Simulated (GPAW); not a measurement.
CdSe in GPAW: the effect of exact-exchange share

The system is CdSe.

```xyz
2
Lattice="0.0000 2.8740 2.8740 2.8740 0.0000 2.8740 2.8740 2.8740 0.0000" Properties=species:S:1:pos:R:3 pbc="T T T"
Cd    0.0000    0.0000    0.0000
Se    2.8740    2.8740    2.8740
```

Measurements of this composition are mostly on another form, of space group No. 186.

Alike in all runs:

* Program: GPAW 26.7.0
* Task: single point
* Potentials or basis: GPAW PAW data sets (gpaw-data 1.2.1)
* Cutoff: 450 eV
* Basis: pw
* k mesh: 3 × 3 × 3
* Occupations: fermi-dirac, width 0.05 eV
* Spin: no spin polarisation

Question: One run gave: gap on the mesh 1.90 eV. Which exact-exchange share did it use?
A. 0.2
B. 0.35
C. 0.5
D. 0.1
E. 0.25

Answer: E.

```csv
exact-exchange share,functional,gap on the mesh (eV)
0.1,PBEh(alpha),0.86
0.2,PBEh(alpha),1.55
0.25,PBE0,1.90
0.35,PBEh(alpha),2.62
0.5,PBEh(alpha),3.74
```

Caveats: all runs use coarse meshes; exact exchange converges slowly with the k mesh, and this mesh is small; an odd mesh through Γ misses points on the zone boundary, where band edges often lie.

Runs at the PBE level aren't shown here.

Wall-clock times with 2 atoms in the input: PBE0 single point, 61 s; PBEh(alpha) single point (4 runs), 63 to 71 s each. They ran on 4 MPI ranks of Arm Neoverse V2. The times give a sense of scale, and aren't a controlled comparison. The hosts were shared with other jobs.
